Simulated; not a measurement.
The cell comes from COD entry 1539525, which wasn't checked; take it as a given geometry.

Input and log of a run on ScS: DFT, LDA, all-electron LAPW, scalar-relativistic.

Command: `dft run input.yaml --threads 1 --pin off --max-ram 3072MiB --backend cpu --events-out ev --progress --plain --runs-dir out` The run took 19 s on 1 thread of Arm Neoverse V2, on a shared host, peak memory 0.33 GiB.

```yaml
crystal:
  lattice:
    - [0.0, 2.583, 2.583]
    - [2.583, 0.0, 2.583]
    - [2.583, 2.583, 0.0]
  atoms:
    - { symbol: Sc, position: [0.5, 0.5, 0.5] }
    - { symbol: S, position: [0.0, 0.0, 0.0] }
kpoints:
  mp_grid: { grid: [10, 10, 10] }
  band_path:
    path:
      - [0.0, 0.0, 0.0]
      - [0.5, 0.0, 0.5]
      - [0.625, 0.25, 0.625]
      - [0.375, 0.375, 0.75]
      - [0.0, 0.0, 0.0]
      - [0.5, 0.5, 0.5]
      - [0.5, 0.25, 0.75]
      - [0.5, 0.0, 0.5]
    npoints: 14
scf:
  occupations: { method: fermi_dirac, width: 0.02 }
hamiltonian:
  xc: lda
  pseudopotentials: { kind: all_electron, lapw: { basis_error: 0.00025 } }
output:
  forces: true
  stress: true
  eigenvalues: true
  fatbands: true
  populations: true
  dos: { projected: true, de: 0.2, e_range: [-14, 8] }
```

The log:

```
Sc: projections on atomic orbitals take those of the free atom 1s2 2s2 2p6 3s2 3p6 3d1 4s2, of charge +0.00 (hamiltonian.pseudopotentials.projection_atoms)
S: projections on atomic orbitals take those of the free atom 1s2 2s2 2p6 3s2 3p4, of charge +0.00 (hamiltonian.pseudopotentials.projection_atoms)
LAPW: plane waves up to 8.220 Å⁻¹, error target 2.5e-4 eV per atom; small_component_spin mean_spin; S in spheres of 1.165 Å, 14 of its electrons in bands, Dirac shells []; Sc in spheres of 1.418 Å, 11 of its electrons in bands, Dirac shells []
Engine: dft
Pseudopotentials: kind: all_electron
Pseudopotential: Sc, LAPW, valence charge 11, Koelling and Harmon's equation, gaussian nucleus
Pseudopotential: S, LAPW, valence charge 14, Koelling and Harmon's equation, gaussian nucleus
Functional definition: SPW92
  exchange = slater_x
  correlation = pw_c
Crystal: 2 atoms, lattice volume = 34.467 Å³
Basis set: ecut = 257.4120302036625 eV, 331 PW (Γ), exchange–correlation at level 2
Bands: 17, of which v1, the nominal top of the filled ones, is band 13 counted from 1 (12 counted from 0)
Symmetry: 48 space group operations
Space group: Fm-3m (ITA 225), of the structure as read, at distance tolerance 3.3e-5 Å
k-points: 47 of 1000
Non-local potential: Sc, projectors of the file, none
Non-local potential: S, projectors of the file, none
Initial density: superposition of atomic densities (chi_scale 0.1, normalization cell, long waves kept (reshape's long-wave potential 0.00 eV rms))
Initial wavefunctions: plane waves of lowest kinetic energy (no species holds an atomic orbital)
Functional: x = slater, c = lda
iter 1 solved again at ethr=1.92e-3 eV; its pass at ethr=1.00e-1 eV (dr2=4.79e-1 eV) is discarded
SCF iter   1: F=—  HF=-31583.393234 eV  |F-HF|=—  |Δ(HF+E_count)|=         —  Δρ=2.84e-2  dr2=4.79e-1  ethr=1.92e-3  ⟨swp⟩=2.0  Hψ=5528  notcnv=0
preconditioner: auto → Kerker (q_TF=auto, 2.586 Å⁻¹)  [metal: Δε(μ)=0.009 eV  Ē_g=9.283 eV  σ=0.020 eV  W_gap=0.11  n_scr=14 (ndim 8)  ℏωp=19.0 eV  f_vac=0.000  D(μ)=1.36/eV (n_scr^D=14)]
SCF iter   2: F=—  HF=-31583.248710 eV  |F-HF|=—  |Δ(HF+E_count)|=   1.45e-1  Δρ=1.31e-2  dr2=9.68e-2  ethr=1.92e-3  ⟨swp⟩=3.6  Hψ=7739  notcnv=0
automatic band count: the SCF goes on with 21 bands, as 17 were too few: the levels above may hold too much charge
SCF iter   3: F=—  HF=-31583.239500 eV  |F-HF|=—  |Δ(HF+E_count)|=   9.21e-3  Δρ=9.41e-3  dr2=5.35e-2  ethr=3.87e-4  ⟨swp⟩=2.0  Hψ=3007  notcnv=0
iter 4 solved again at ethr=2.36e-6 eV; its pass at ethr=2.14e-4 eV (dr2=5.90e-4 eV) is discarded
SCF iter   4: F=—  HF=-31583.231369 eV  |F-HF|=—  |Δ(HF+E_count)|=   8.13e-3  Δρ=1.65e-3  dr2=5.90e-4  ethr=2.36e-6  ⟨swp⟩=2.0  Hψ=4912  notcnv=0
SCF iter   5: F=—  HF=-31583.230182 eV  |F-HF|=—  |Δ(HF+E_count)|=   1.19e-3  Δρ=2.87e-4  dr2=2.09e-5  ethr=2.36e-6  ⟨swp⟩=2.2  Hψ=2778  notcnv=0
SCF iter   6: F=—  HF=-31583.230187 eV  |F-HF|=—  |Δ(HF+E_count)|=   4.67e-6  Δρ=1.26e-4  dr2=8.77e-6  ethr=8.35e-8  ⟨swp⟩=2.0  Hψ=2626  notcnv=0
SCF iter   7: F=—  HF=-31583.230184 eV  |F-HF|=—  |Δ(HF+E_count)|=   3.11e-6  Δρ=2.59e-5  dr2=2.27e-7  ethr=3.51e-8  ⟨swp⟩=2.0  Hψ=2624  notcnv=0
SCF iter   8: F=-31583.230184 eV  HF=-31583.230184 eV  |F-HF|=2.17e-9  |Δ(HF+E_count)|=   3.14e-8  Δρ=7.89e-6  dr2=3.33e-8  ethr=9.08e-10  ⟨swp⟩=2.0  Hψ=2624  notcnv=0
SCF 1 converged in 8 iterations: F = -31583.230184 eV  dr2 = 3.33e-8
NSCF: frozen V_eff on 99 k-points
SCF converged after 8 iterations
Free energy (F): -31583.230184 eV
Harris-Foulkes:  -31583.230184 eV  (|F-HF|=2.17e-9)
Internal energy: -31583.228925 eV  (E = F + TS)
E sigma→0 (E₀):  -31583.229554 eV
Entropy (-TS):   -0.001259 eV (-0.629 meV/atom)
Fermi energy:    12.928656 eV
--- Per-component energies (eV) ---
  E_band       = -1331.891761
  E_kinetic    = 31786.937615
  E_xc         = -1683.648447
  E_electrostatic = -61686.518093  (all electrons and nuclei)
  E_smearing   = -0.001259  (= −TS)
  E_closure    = 0.000000  (closes the sum)
  E_atoms      = -31569.291888  (free atoms, spherical and without spin; not in F)
  Σ components = -31583.230184   (vs F -31583.230184, Δ=0.00e0)
  Basis errors (estimates in eV, not in F): energy 6.5e-5 per atom: plane waves 5.8e-5 (3.3e-5 summed), levels above the bands 1.5e-200, relativity 2.3e-9, radial functions 6.4e-6, core shells 2.8e-7; eigenvalues (radial functions only) 9.3e-7; not estimated: angular momenta, meshes, grids; target (lapw.basis_error) 2.5e-4; muffin-tin radii S 1.165 Å, Sc 1.418 Å
--- Forces (eV/Å), atoms counted from 1 ---
  atom   1  Sc     0.00000000    -0.00000000     0.00000000
  atom   2  S     -0.00000000     0.00000000    -0.00000000
  max |Σ_I F_I| component: 1.97e-31 eV/Å
--- Stress (GPa, compression-positive) ---
       -4.334997      -0.000000      -0.000000
       -0.000000      -4.334997       0.000000
       -0.000000       0.000000      -4.334997
  P = ⅓ Tr σ = -4.3350 GPa (-43.350 kbar)
--- Band table (eV; the first three rows and the last of 47) ---
  k-point 0: bands = ["-193.0133", "-138.7025", "-138.7025", "-138.7025", "-36.8558", "-15.7415", "-15.7415", "-15.7415", "-2.5893", "9.9902", "9.9902", "9.9902", "12.5346", "12.5346", "12.5346", "13.0435", "13.0435", "15.4879", "21.5589", "23.2697", "23.2697"]
  k-point 1: bands = ["-193.0133", "-138.7025", "-138.7025", "-138.7025", "-36.8540", "-15.7620", "-15.7433", "-15.7433", "-2.4748", "9.2927", "9.6345", "9.6345", "12.7139", "12.7139", "12.7423", "13.5199", "13.5199", "16.0329", "21.4001", "23.0646", "23.0646"]
  k-point 2: bands = ["-193.0133", "-138.7025", "-138.7025", "-138.7025", "-36.8493", "-15.8149", "-15.7480", "-15.7480", "-2.1571", "7.9664", "8.9830", "8.9830", "13.0446", "13.1351", "13.1351", "14.6062", "14.6062", "17.1053", "20.8026", "22.2547", "22.2547"]
  k-point 46: bands = ["-193.0133", "-138.7025", "-138.7025", "-138.7025", "-36.8311", "-15.8715", "-15.8409", "-15.8147", "-1.2491", "6.9474", "7.4666", "7.6106", "12.9446", "14.2927", "14.7273", "15.1938", "15.2978", "19.0244", "20.6410", "20.6641", "22.0115"]
--- Löwdin populations: 2 sites ---
  site symbol       q [e]
     0     Sc     20.5025
     1      S     16.3880
  spilling = 0.002960 (of n_electrons = 37.000000)
```

Spin polarisation is left out, and whether a magnetic state lies lower isn't shown here.
